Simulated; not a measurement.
A crystal relaxed with r2SCAN has space group P4/nmm:1 (No. 129) and a = 4.235 Å, c = 9.557 Å.

```csv
atom,site,x,y,z
Ba,2c,0.0000,0.5000,0.8365
Zn,2b,0.5000,0.5000,0.5000
Xx,2c,0.0000,0.5000,0.3455
F,2a,0.5000,0.5000,0.0000
```

With r2SCAN the gap is 0.59 eV and direct, at Γ. HSE06 gives a direct gap of 1.02 eV at Γ. Meshes: r2SCAN 6×6×4, HSE06 4×4×2. r2SCAN's ε∞ is 8.1 along x and y, 4.7 along z.

Q: Which element is Xx?
A. P
B. As
C. N
D. Bi

A: B. Xx is As: BaZnAsF (P4/nmm) from a database of computed structures. Ba is surrounded by 4 F at 2.63 Å and 4 As at 3.46 Å; Zn is surrounded by 4 As at 2.58 Å; As is surrounded by 4 Zn at 2.58 Å and 4 Ba at 3.46 Å; F is surrounded by 4 Ba at 2.63 Å.

The values are computed, spin-unpolarised, and not measurements.

The runs are scalar-relativistic, without spin-orbit coupling.

The meshes of the hybrids are coarse, so their gaps aren't converged to the digits shown.

Cost: 8 timed runs behind this (inputs of 8 atoms) took 6 s to 3.4 min of wall time each (median 37 s), on 4 threads of Intel Xeon Platinum 8488C (Sapphire Rapids). The hosts were shared, and the program was a development build.
